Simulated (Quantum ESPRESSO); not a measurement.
LuN:

```
CELL_PARAMETERS angstrom
0.00000 2.38300 2.38300
2.38300 0.00000 2.38300
2.38300 2.38300 0.00000
ATOMIC_POSITIONS crystal
Lu 0.00000 0.00000 0.00000
N 0.50000 0.50000 0.50000
```

```yaml
Program: Quantum ESPRESSO 7.5
Task: phonons
Functional: PBE
Dispersion: D3(BJ)
Potentials_or_basis: JTH 2.0 PBE
Cutoff: 776 eV
Density_cutoff: 4694 eV
k_mesh: 6 × 6 × 6, shifted
Occupations: fermi-dirac, width 0.05 eV
Spin: no spin polarisation
Mixing_beta: 0.5
Most_SCF_iterations: 120
SCF_threshold: 4e-10 Ry
Mixing_mode: TF
```

The first run showed a gap, so the response started from a second, tighter run with fixed occupations.

The run gives a transverse optical frequency of 275 cm⁻¹, an electronic dielectric constant of 13.06 and Born charges of ±4.28 e.

Problem. What are the longitudinal frequency and the static dielectric constant?

Solution. The longitudinal mode lies at 522 cm⁻¹, 247 cm⁻¹ over the transverse one, and the static constant is 46.99. The two agree with the Lyddane-Sachs-Teller relation: (522/275)² = 3.60 and 46.99/13.06 = 3.60.

Caveat: the mesh is thin for the dielectric tensor, Born charges and intensities, which usually come out too large; before the sum rule the acoustic modes lie tens of cm⁻¹ from zero, a sign that the density grid also shifts the optical modes; the gap on the mesh is small and may close between mesh points, in which case fixed occupations spoil the response.

Timing: the Quantum ESPRESSO run behind this needed 19 min of wall time on one thread of Arm Neoverse V1. The host was shared with other jobs.
